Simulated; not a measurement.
A plane-wave DFT run (scalar-relativistic PAW potentials unless the input names others): input and command.

```yaml
crystal:
  lattice:
    - [4.4780305523, 0.0, 0.0]
    - [0.0, 4.4780305523, 0.0]
    - [0.0, 0.0, 8.9560611045]
  atoms:
    - { symbol: K, position: [0.5, 0.499997596, 0.25] }
    - { symbol: K, position: [0.5, 0.499997596, 0.75] }
    - { symbol: Ca, position: [0.0, 1.5784e-06, 0.0] }
    - { symbol: Ca, position: [0.0, 1.5784e-06, 0.5] }
    - { symbol: F, position: [0.0, 0.5000011693, 0.5] }
    - { symbol: F, position: [0.0, 0.5000011693, 0.0] }
    - { symbol: F, position: [0.0, -0.0234473596, 0.25] }
    - { symbol: F, position: [0.0, -0.0234473596, 0.75] }
    - { symbol: F, position: [0.5, 0.0234478079, 0.5] }
    - { symbol: F, position: [0.5, 0.0234478079, 0.0] }
basis:
  ecutwfc: 420
kpoints:
  mp_grid: { grid: [6, 6, 4] }
hamiltonian:
  xc: pbe
  pseudopotentials: { kind: nc }
scf:
  occupations: { method: gaussian, width: 0.05 }
  max_iter: 50
output:
  forces: true
  eigenvalues: true
  stress: true
magnetization:
  spin_polarized: true
  spin_orbit: true
```

```bash
dft run input.yaml --threads 2 --pin off --max-ram 5120MiB --backend cpu --events-out ev --progress --plain --runs-dir out
```

Question: Will this input run?

Answer: The program refuses it, because of spin-orbit coupling on scalar files and without noncollinear: true (magnetization: not typed → {"spin_polarized": true, "spin_orbit": true}; hamiltonian.pseudopotentials: not typed → {"kind": "nc"}). Without those keys it is accepted.

Abridged log:
```
Error: 2 input errors — fix all and re-run
  1. inconsistent input (magnetization.spin_orbit, magnetization.noncollinear): true requires noncollinear: true — spin–orbit coupling acts on 2-spinor wavefunctions; set both flags
  2. inconsistent input (magnetization.spin_orbit, hamiltonian.pseudopotentials.kind): true requires a fully-relativistic hamiltonian.pseudopotentials.kind (nc_fr or paw_fr), or kind: all_electron without datasets and paw, which then solves Dirac's equation on LAPW. paw_fr resolves this project's PAW files (source: dft) by j as it reads them
```